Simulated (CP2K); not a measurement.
Bi2O3:

```
Bi O
1.0
     3.85352    0.00000    0.00000
    -1.92676    3.33725    0.00000
     0.00000    0.00000    5.92726
Bi O
2 3
Direct
  0.33333 0.66667 0.24352
  0.66667 0.33333 0.75648
  0.00000 0.00000 0.00000
  0.33333 0.66667 0.63152
  0.66667 0.33333 0.36848
```

Measurements of this composition are mostly on another form, of space group No. 14.

Base run:

- Program: CP2K 2026.2
- Functional: PBE
- Potentials or basis: GTH_POTENTIALS Bi GTH-PBE-q5, O GTH-PBE-q6; DZVP-MOLOPT-SR-GTH basis
- Density cutoff: 9524 eV
- k mesh: 8 × 8 × 5
- Occupations: fermi-dirac, width 0.05 eV
- Spin: no spin polarisation

Its results: band gap on the k mesh 1.17 eV, indirect (least direct gap 1.64 eV); pressure 8.3 GPa; largest force 0.536 eV/Å.

**Question.** The run is repeated on the same cell with these changes: potentials or basis from GTH_POTENTIALS Bi GTH-PBE-q5, O GTH-PBE-q6; DZVP-MOLOPT-SR-GTH basis to GTH_POTENTIALS Bi GTH-PBE-q5, O GTH-PBE-q6; TZVP-MOLOPT-SR-GTH, TZVP-MOLOPT-GTH basis; basis sets from Bi DZVP-MOLOPT-SR-GTH-q5, O DZVP-MOLOPT-SR-GTH-q6 to Bi TZVP-MOLOPT-SR-GTH-q5, O TZVP-MOLOPT-GTH-q6. What comes out?

**Answer.** Band gap on the k mesh 1.23 eV, indirect (least direct gap 1.69 eV); pressure 8.1 GPa; largest force 0.573 eV/Å.

Caveats: spin-orbit coupling is left out, which as a rule narrows the gap of such compounds by several tenths of an eV; an odd mesh through Γ misses points on the zone boundary, where band edges often lie; the basis of atomic orbitals isn't converged, which shifts pressures, moduli and gaps.

Cost: of two timed runs behind this (PBE single point; inputs of 5 atoms), the shorter took 37 s of wall time and the longer 88 s, on one thread of Arm Neoverse V2. Launch command: `OMP_NUM_THREADS=1 cp2k.psmp -i bi2o3_scf.inp -o bi2o3_scf.out`. The hosts were shared with other jobs.
